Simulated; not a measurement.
Crystal: TiNi.

```
Ni Ti
1.0
     2.98807    0.00000    0.00000
     0.00000    2.98807    0.00000
     0.00000    0.00000    2.98807
Ni Ti
1 1
Direct
  0.00000 0.00000 0.00000
  0.50000 0.50000 0.50000
```

The cell comes from a database or a generator and needn't be the stable form of this composition.

Base run:

* Program: an electronic-structure code
* Functional: PBE
* Potentials or basis: built-in PAW
* Cutoff: 420 eV (not typed: the program's choice for these potentials)
* k mesh: 8 × 8 × 8
* Occupations: fermi-dirac, width 0.05 eV
* Spin: collinear spin, ferromagnetic start
* Starting moments: [1.5, 1.5] μB
* Fixed moment: 3 μB

Its results: pressure 14.2 GPa; site moments Ni +1.08; Ti +1.25 μB.

After a change of settings the same cell gave: pressure 7.5 GPa; site moments Ni +0.82; Ti +0.82 μB. Which change was it?
A. fixed moment from 3 μB to 4 μB; moments at the start from [1.5, 1.5] to [2.0, 2.0]
B. fixed moment from 3 μB to 2 μB; moments at the start from [1.5, 1.5] to [1.0, 1.0]
C. fixed moment from 3 μB to 0.5 μB; moments at the start from [1.5, 1.5] to [0.25, 0.25]
D. fixed moment from 3 μB to 1 μB; moments at the start from [1.5, 1.5] to [0.5, 0.5]

B.

Caveats: the total moment is fixed, so each spin has its own Fermi level; the thresholds are loose for stress.

Timing: 7 timed runs behind this (PBE single point; inputs of 2 atoms) took 1.9 to 2.5 s of wall time each (median 2.2 s), on 2 threads of Intel Xeon Platinum 8488C (Sapphire Rapids). Launch command: `dft run input.yaml --threads 2 --pin off --max-ram 5632MiB --backend cpu --events-out ev --progress --plain --runs-dir out`. The hosts were shared, so the times are rough. The program was a development build.
